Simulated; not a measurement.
This input for CaMn₂P₂ was spoiled on purpose:

```yaml
crystal:
  lattice:
    - [3.787500203252, 0.0, 0.0]
    - [-1.893750101626, 3.280071392855, 0.0]
    - [0.0, 0.0, 6.771653929]
  atoms:
    - { symbol: Ca, position: [0.0, 0.0, 0.0] }
    - { symbol: Mn, position: [0.3333333333333, 0.6666666666667, 0.6162663141], spin: 3.5, spin_axis: [0.0, 0.0, 1.0] }
    - { symbol: Mn, position: [0.6666666666667, 0.3333333333333, 0.3837336859], spin: 3.5, spin_axis: [0.0, 0.0, 1.0] }
    - { symbol: P, position: [0.6666666666667, 0.3333333333333, 0.7179438339] }
    - { symbol: P, position: [0.3333333333333, 0.6666666666667, 0.2820561661] }
basis:
  ecutwfc: 420
  ecutrho_ratio: 4
kpoints:
  mp_grid: { grid: [8, 8, 4] }
hamiltonian:
  xc: b3-lyp
scf:
  occupations: { method: gaussian, width: 0.05 }
  max_iter: 60
output:
  forces: true
  stress: true
magnetization:
  noncollinear: true
  spin_orbit: true
```

Launched as:
```sh
dft run input.yaml --threads 4 --pin off --max-ram 7168MiB --backend cpu --events-out ev --progress --plain --runs-dir out
```

**Question.** What is wrong with it?

**Answer.** An unknown functional. Against the sound input: hamiltonian.xc: "pbe" → "b3-lyp" (the cap on iterations is only a precaution).

What the program printed:

```
Error: YAML parse error: error: line 18 column 7: hamiltonian.xc: unknown variant `b3-lyp`, expected one of `lda`, `lda-pw`, `pw92`, `pbe`, `pbesol`, `rpbe`, `revpbe`, `blyp`, `pbe0`, `revpbe0`, `b3lyp`, `b3lyp5`, `hse06`, `wpbeh`, `hiss`, `lc_wpbe`, `cam_b3lyp`, `hf`, `r2scan`, `r2scanh`, `r2scan0`, `r2scan50`
  --> <input>:18:7
   |
```

The input was refused before any iteration. Run time: 0.02 s on 4 threads of Arm Neoverse V2, on a shared host, peak memory 0.021 GiB. The run before the change (PBE with spin–orbit coupling, 420 eV, 8×8×4 mesh) gave:

| run | P (GPa) | gap on the mesh (eV) | cell moment (μB) | largest force component (eV/Å) |
| --- | --- | --- | --- | --- |
| sound | 0.0 | metal | 3.83 | 0.007 |

The two runs also differ in their start: the sound one had the moments 0.00, 2.01, 2.01, 0.00, 0.00 μB typed, and went on from the state of an earlier run.

The chain of runs began from a structure of the Materials Project database, expanded in volume; all values here are this work's own. Such entries can be computed or ordered models and not known phases.

Of that run: No antiparallel order was tried.
